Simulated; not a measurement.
# KMnSe2 under changes of volume

One of the cells (26.687 Å³/atom); the others are scaled copies at fixed shape and fractional positions:

```
Se Mn K
1.0
    -1.96286    1.96286    6.92670
     1.96286   -1.96286    6.92670
     1.96286    1.96286   -6.92670
Se Mn K
2 1 1
Direct
  0.64396 0.64396 0.00000
  0.35604 0.35604 0.00000
  0.25000 0.75000 0.50000
  0.00000 0.00000 0.00000
```

The cell comes from a database or a generator and needn't be the stable form of this composition.

| Property | Result |
| --- | --- |
| Program | unnamed code |
| Functional | PBE |
| Potentials or basis | built-in PAW |
| Cutoff | 420 eV (not typed: the program's choice for these potentials) |
| k mesh | 10 × 10 × 10 |
| Occupations | fermi-dirac, width 0.05 eV |
| Spin | collinear spin, ferromagnetic start |
| Starting moments | [0.0, 0.0, 4.0, 0.0] μB |

```csv
volume (Å³/atom),energy over the lowest point (meV/atom),pressure (GPa),largest force (eV/Å)
25.086,?,?,?
25.620,5.30,1.7,0.012
26.153,1.23,0.8,0.103
26.687,0.00,0.0,0.186
27.221,1.30,-0.7,0.263
27.755,4.87,-1.4,0.332
28.288,10.45,-1.9,0.396
```

What does the run at 25.086 Å³/atom give?

Energy over the lowest point 12.54 meV/atom; pressure 2.7 GPa; largest force 0.087 eV/Å.

Worked out: A Birch-Murnaghan fit of order 3 (a polynomial in V^(-2/3)) to the other rows has its minimum at 26.67 Å³/atom with B0 = V·E''(V) = 38 GPa and B' = 4.7 at fixed shape and positions, which overstates the stiffness. It gives 12.56 meV/atom at 25.086 Å³/atom, against the run's 12.54, and -dE/dV = 2.7 GPa, against 2.7.

Energies are extrapolated to zero smearing.

Caveats: a cell with one magnetic atom can't hold antiferromagnetic order, which such compounds often take.

Timing: 7 timed runs behind this (PBE single point; inputs of 4 atoms) needed 56 to 76 s of wall time each (median 63 s), on 2 threads of Arm Neoverse V2. Launch command: `dft run input.yaml --threads 2 --pin off --max-ram 5120MiB --backend cpu --events-out ev --progress --plain --runs-dir out`. The hosts were shared, and the program was a development build.
